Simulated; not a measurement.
GdSe:

```
CELL_PARAMETERS angstrom
0.00000 2.88550 2.88550
2.88550 0.00000 2.88550
2.88550 2.88550 0.00000
ATOMIC_POSITIONS crystal
Gd 0.00000 0.00000 0.00000
Se 0.50000 0.50000 0.50000
```

Alike in all runs: program unnamed; functional PBE; potentials or basis built-in PAW; cutoff 420 eV (not typed: the program's choice for these potentials); k mesh 8 × 8 × 8; occupations fermi-dirac, width 0.05 eV.

The same cell was started in several ways:

```tsv
start	free energy over the lowest (meV/atom)	net moment (μB)	site or absolute moments (μB)	gap
no spin polarisation	3507.0	-	-	none (metal or under the smearing width)
collinear spin, ferromagnetic start of up to 7 μB	0.0	6.75	Gd +6.75; Se -0.03	none (metal or under the smearing width)
collinear spin, random start of up to 8.37 μB	0.0	6.75	Gd +6.75; Se -0.03	none (metal or under the smearing width)
```

Allowing spin polarisation gains 3507 meV/atom. A still lower state may exist.

Caveats: without U or exact exchange the f levels are misplaced, which can close gaps and shift moments and volumes; spin-orbit coupling is left out, which moves the levels of the heavy elements (some runs); a cell with one magnetic atom can't hold antiferromagnetic order, which such compounds often take (some runs).

Cost: 3 timed runs behind this (PBE single point; inputs of 2 atoms) needed 1.4 to 4 s of wall time each, on 2 threads of Arm Neoverse V1. Launch command: `dft run input.yaml --threads 2 --pin off --max-ram 5632MiB --backend cpu --events-out ev --progress --plain --runs-dir out`. The hosts were shared, and the program was a development build.
